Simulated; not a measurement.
**MnO2: the effect of functional**

Crystal: MnO2.

```xyz
3
Lattice="2.9126 0.0000 0.0000 -1.4563 2.5224 0.0000 0.0000 0.0000 4.6916" Properties=species:S:1:pos:R:3 pbc="T T T"
Mn    0.0000    0.0000    2.3458
O     0.0000    1.6816    3.3137
O     1.4563    0.8408    1.3780
```

Measurements of this composition are mostly on another form, of space group No. 136.

The cell isn't the ideal one: volume scaled by 1.06.

Alike in all runs:

| Quantity | Value |
| --- | --- |
| Program | unnamed code |
| Task | single point |
| Potentials or basis | all-electron LAPW, scalar-relativistic |
| Basis error allowed | 0.002 eV/atom |
| k mesh | 11 × 11 × 6 |
| Occupations | fermi-dirac, width 0.05 eV |
| Spin | collinear spin, ferromagnetic start |
| Starting moments | [4.0, 0.0, 0.0] μB |

| functional | cutoff | gap on the mesh (eV) | pressure (GPa) | largest force (eV/Å) |
| --- | --- | --- | --- | --- |
| LDA | 400 eV (chosen from the basis error) | ? | ? | ? |
| PBEsol | 401 eV (chosen from the basis error) | 0.95 | -12.1 | 0.91 |
| r2SCAN | 401 eV (chosen from the basis error) | 2.02 | -11.3 | 0.86 |

Task: What does the run with functional LDA give?

Result: gap on the mesh 0.65 eV; pressure -18.0 GPa; largest force 1.27 eV/Å.

Caveats: an odd mesh through Γ misses points on the zone boundary, where band edges often lie; a cell with one magnetic atom can't hold antiferromagnetic order, which such compounds often take; forces of over 1 eV/Å show positions far from the minimum, so gaps and moduli don't describe the material at rest (some runs).

Wall times with 3 atoms in the input: LDA single point, 42 s; PBEsol single point, 44 s; r2SCAN single point, 53 s. They ran on 4 threads of Intel Xeon at 2.5 GHz (Skylake/Cascade Lake). Launch command: `dft run input.yaml --threads 4 --pin off --max-ram 12288MiB --backend cpu --events-out ev --progress --plain --runs-dir out`. The times give a sense of scale, and aren't a controlled comparison. The hosts were shared, so the times are rough. The program was a development build.
